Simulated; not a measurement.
## Levels of theory for SiS₂ (I-42d)

All numbers come from an electronic-structure code. (Simulation; spin polarisation is off.)

Structure: SiS₂ (started from an entry of an open crystallographic database), at its r2SCAN minimum. Si is surrounded by 4 S at 2.14 Å; S is surrounded by 2 Si at 2.14 Å.

Space group I-42d (No. 122). a = 5.557 Å, b = 5.557 Å, c = 8.691 Å, α = 90.00°, β = 90.00°, γ = 90.00°

| atom | site | symmetry | x | y | z |
| --- | --- | --- | --- | --- | --- |
| Si | 4a | -4.. | 0.0000 | 0.0000 | 0.0000 |
| S | 8d | .2. | 0.2175 | 0.2500 | 0.1250 |

Relaxed lattice by functional, symmetry kept:
```
functional  k mesh  a (Å)  c (Å)  volume (Å³/atom)
       PBE   6×6×6  5.645  8.728             23.18
    r2SCAN   6×6×6  5.557  8.691             22.36
    PBEsol   6×6×6  5.506  8.598             21.72
       LDA   6×6×6  5.371  8.618             20.72
```

On this one geometry the levels give:
```csv
level,k mesh,gap (eV),kind,edges,least direct gap (eV)
LDA,6×6×6,2.99,indirect,S₀–Γ (0.04) → Γ,3.14
PBE,6×6×6,3.19,indirect,S₀–Γ (0.05) → Γ,3.31
r2SCAN,6×6×6,3.54,indirect,S₀–Γ (0.04) → Γ,3.70
HSE06,4×4×4,4.20,indirect,S₀–Γ (0.04) → Γ,4.33
DDH-PBE0,4×4×4,4.53,indirect,S₀–Γ (0.04) → Γ,4.66
PBE0,4×4×4,4.93,indirect,S₀–Γ (0.04) → Γ,5.05
r2SCAN0,4×4×4,5.12,indirect,S₀–Γ (0.04) → Γ,5.25
```
PBE: smearing of 0.02 eV; the others have fixed occupations.
Wave cutoffs: 420 eV, 500 eV (r2SCAN, r2SCAN0).
Points off the special ones are mesh points or PBE's searched band edges, reused at the other levels.

HSE06 gives an indirect gap of 4.20 eV, from S₀–Γ (0.04 of the way from S₀) to Γ; the least direct gap is 4.33 eV at Γ. With r2SCAN, at Γ the top three valence levels group as 1+2 from the top, spread over 341 meV.

r2SCAN covers 34 % of the step from PBE to HSE06. All these functionals give a gap of the same kind, indirect.

r2SCAN (ground state on 6×6×6): The clamped-ion dielectric constant comes out as 4.81 along x and y, 4.91 along z. Born charges, averaged over directions: Si +3.02, S -1.51 e. PBE (ground state on 6×6×6): The electronic dielectric tensor ε∞ is 5.12 along x and y, 5.29 along z. Born charges, averaged over directions: Si +2.99, S -1.50 e.

On the PBEsol cell (a = 5.506 Å, c = 8.598 Å), with PBEsol: The zone-centre optical frequencies run from 114 to 541 cm⁻¹, none imaginary (the rest of the zone wasn't tested). With the long-range field the highest mode reaches 571 cm⁻¹. The clamped-ion dielectric constant comes out as 5.46 along x and y, 5.58 along z. With the ions relaxed, ε⁰ is 7.6 along x and y, 8.6 along z. Born charges, averaged over directions: Si +2.98, S -1.49 e.

The meshes of the hybrids are coarse, so their gaps aren't converged to the digits shown.

The splittings at Γ are without spin-orbit coupling, which regroups them where it is of like size or larger.

Run times: 14 timed runs behind this needed 5.6 s to 4 min of wall time each (median 55 s), on 2 threads of AMD EPYC 7R13 (Zen 3), plus one NVIDIA H100 GPU for 4 of the runs. Of these: LDA single point (6 atoms), 5.6 s on 2 threads; r2SCAN single point (6 atoms), 11 s on 2 threads; PBEsol relaxation (6 atoms), 23 s on 2 threads; r2SCAN relaxation (6 atoms), 41 s on 2 threads; HSE06 single point (6 atoms), 1.7 min on one NVIDIA H100 GPU, with 2 threads; PBEsol phonon run, 2.7 min on 2 threads. Launch command of the longest: `dft run input.yaml --threads 2 --pin off --max-ram 29491MiB --backend cpu --events-out ev --progress --plain --runs-dir out`. The times give a sense of scale, and aren't a controlled comparison. The hosts were shared, and the program was a development build.
